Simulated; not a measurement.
How far is PAW off for NiHg?

```
Ni Hg
1.0
     2.98500    0.00000    0.00000
     0.00000    2.98500    0.00000
     0.00000    0.00000    3.14000
Ni Hg
1 1
Direct
  0.50000 0.50000 0.50000
  0.00000 0.00000 0.00000
```

Atoms are numbered in the order listed.

The geometry is COD entry 7221171, unchecked; take it as a test cell.

Spin–orbit coupling is left out, though it moves levels of the heavy atoms by tenths of an eV or more.

Levels of theory: DFT, PBE, PAW with the program's default frozen-core files, scalar-relativistic; DFT, PBE, all-electron PAW with datasets made for the crystal, scalar-relativistic; DFT, PBE, all-electron LAPW, scalar-relativistic.

For PAW: a Γ-centred 11×11×11 k mesh, Fermi–Dirac smearing of 0.05 eV, cutoff 420 eV, spin-polarised from start moments Ni1 1.5 μB (the moments died away, and the run ended non-magnetic). The crystal-made all-electron datasets (AE datasets) take a cutoff of 300 eV at this cell. LAPW targets a basis error of 0.25 meV/atom. The runs share mesh, smearing and spin set-up. Plane-wave (PAW) pressures include the program's estimate of the Pulay term.

Stress and pressure are positive in compression.

Spin–orbit coupling is left out, which moves gradients at and beside heavy atoms by some per cent and at worst by a factor of two.

In a metal, gradients converge slowly with the k mesh: the values move by tens of per cent from one mesh to another, at times in sign, so only the comparison on one mesh counts.

Levels count from the Fermi level.

```csv
quantity,PAW,AE datasets,LAPW
pressure (GPa),18.21,18.19,18.19
stress xx (GPa),18.45,18.44,18.44
stress zz (GPa),17.71,17.70,17.70
highest filled level at Z (eV),-0.549,-0.549,-0.549
lowest empty level at Z (eV),12.837,12.838,12.838
highest filled level at A (eV),-0.561,-0.560,-0.560
lowest empty level at A (eV),2.935,2.934,2.934
highest filled level at Γ (eV),-0.743,-0.743,-0.743
lowest empty level at Γ (eV),5.217,5.212,5.212
field gradient Vzz at Hg2 (10²¹ V/m²),-1.11,-1.10,–
```

PAW's pressure differs from the LAPW value by about 0.01 GPa or less. Datasets made for the crystal and LAPW share parts of one code, so their agreement isn't an independent check.

Timing: 3 timed runs behind this (inputs of 2 atoms) took 24 s to 2.6 min of wall time each, on one thread of Intel Xeon Platinum 8559C (Emerald Rapids). Launch command: `dft run input.yaml --threads 1 --pin off --max-ram 3072MiB --backend cpu --events-out ev --progress --plain --runs-dir out`. The hosts were shared, and the program was a development build.
